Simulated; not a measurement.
## Ba₂SrWO₆, one structure, two calculations

Cell: a Materials Project structure (computed, not necessarily an observed phase).

```cif
data_Ba2SrWO6
_symmetry_space_group_name_H-M 'Pn-3:1'
_symmetry_Int_Tables_number 201
_cell_length_a 8.7249
_cell_length_b 8.7249
_cell_length_c 8.7249
_cell_angle_alpha 90.000
_cell_angle_beta 90.000
_cell_angle_gamma 90.000
loop_
_atom_site_label
_atom_site_type_symbol
_atom_site_symmetry_multiplicity
_atom_site_Wyckoff_symbol
_atom_site_fract_x
_atom_site_fract_y
_atom_site_fract_z
Ba1 Ba 2 a 0.5000 0.5000 0.5000
Ba3 Ba 6 d 0.0000 0.0000 0.5000
Sr Sr 4 c 0.7500 0.7500 0.7500
W W 4 b 0.2500 0.2500 0.2500
O O 24 h 0.2252 0.2780 0.4720
```

One atom of each set is listed.

First run. All values are calculated (DFT, PBE, plane waves and PAW, scalar-relativistic, 420 eV cutoff, Γ-centred 3×3×3 k-points, Fermi–Dirac smearing 0.02 eV), not measured.

```
site  V_zz (10²¹ V/m²)     η
 Ba3             12.34  0.22
  Sr             -0.24  0.00
   W             0.073  0.00
   O             -0.68  0.42
```

Second run. The same atoms and settings, except that the functional is r2SCAN and the cutoff is 500 eV.

Problem. What does the second run give?

Solution. 

```json
{"site": "Ba3", "V_zz": "13.02", "η": "0.24", "change of V_zz": "+0.68"}
{"site": "Sr", "V_zz": "-0.23", "η": "0.00", "change of V_zz": "+0.01"}
{"site": "W", "V_zz": "0.090", "η": "0.00", "change of V_zz": "+0.02"}
{"site": "O", "V_zz": "-0.79", "η": "0.09", "change of V_zz": "-0.11"}
```

The largest change of V_zz is on Ba3, from 12.34 to 13.02. In per cent, |V_zz| changes by +6 on Ba, +16 on O (all sites that start above 0.5). Where |V_zz| stays above 0.1, η moves most on O, from 0.42 to 0.09. Sites without a gradient aren't listed.

Without spin–orbit coupling the gradients at and beside W can be off by some per cent, at some sites by more.
For the first run: The largest force is 0.5 eV/Å, so the atoms aren't at the calculated equilibrium and relaxing them would move these values.
For the second run: At this cell the r2SCAN pressure is -6 GPa, so with r2SCAN the cell would shrink if it were relaxed. The entry's cell may itself be off. The largest force is 0.9 eV/Å, so the atoms aren't at the calculated equilibrium and relaxing them would move these values.

Cost: of two timed runs behind this (inputs of 40 atoms), the shorter needed 86 s of wall time and the longer 2.5 min, on one thread of AMD EPYC 7R43 (Zen 3). Launch command: `dft run input.yaml --threads 1 --pin off --max-ram 2560MiB --backend cpu --events-out ev --progress --plain --runs-dir out`. The hosts were shared, and the program was a development build.
